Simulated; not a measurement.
**GaN: energy along a strain**

GaN, F-43m, a = 4.498 Å. This isn't the usual stable structure of the compound. The program: r2SCAN, PAW, 500 eV, Γ-centred 10×10×10 mesh on 2 atoms, Gaussian smearing 0.05 eV; no spin polarisation. Cell vectors (Å): 0.000 2.249 2.249; 2.249 0.000 2.249; 2.249 2.249 0.000. The cell is strained by x per cent times the pattern (0 0 1 0 0 0) in the order xx yy zz yz xz xy (engineering shears), with fractional coordinates held. y is the free energy over the start, V0 = 11.374 Å³/atom.

| x (%) | y (meV/atom) |
| --- | --- |
| -6.00 | 37.47 |
| -4.50 | 20.92 |
| -3.00 | 9.23 |
| -1.50 | 2.29 |
| 0.00 | 0.00 |
| 1.50 | 2.25 |
| 3.00 | 8.93 |
| 4.50 | ? |
| 5.25 | 27.02 |
| 6.00 | 35.14 |

**Question.** Fit y = c2 x² + c3 x³ to the other rows, get the stiffness along the pattern, and predict the missing energy.

**Answer.** Least squares on the rows shown. y = 1.0086 x² − 0.0053969 x³. The clamped-ion stiffness p·C·p = 2 × 10.09 eV × 160.2 / 11.374 Å³ = 284 GPa, which is C33 in these axes (C11 of the cubic crystal). At x = 4.50 the fit asked for gives 19.93 meV/atom. The run gave 19.94 meV/atom, so the fit is 0.01 meV/atom too low, a small miss on the scale of the series.

Cost: 10 runs of about 1.2 core-minutes in all, on Intel Xeon Platinum 8259CL (Skylake/Cascade Lake) (shared hosts).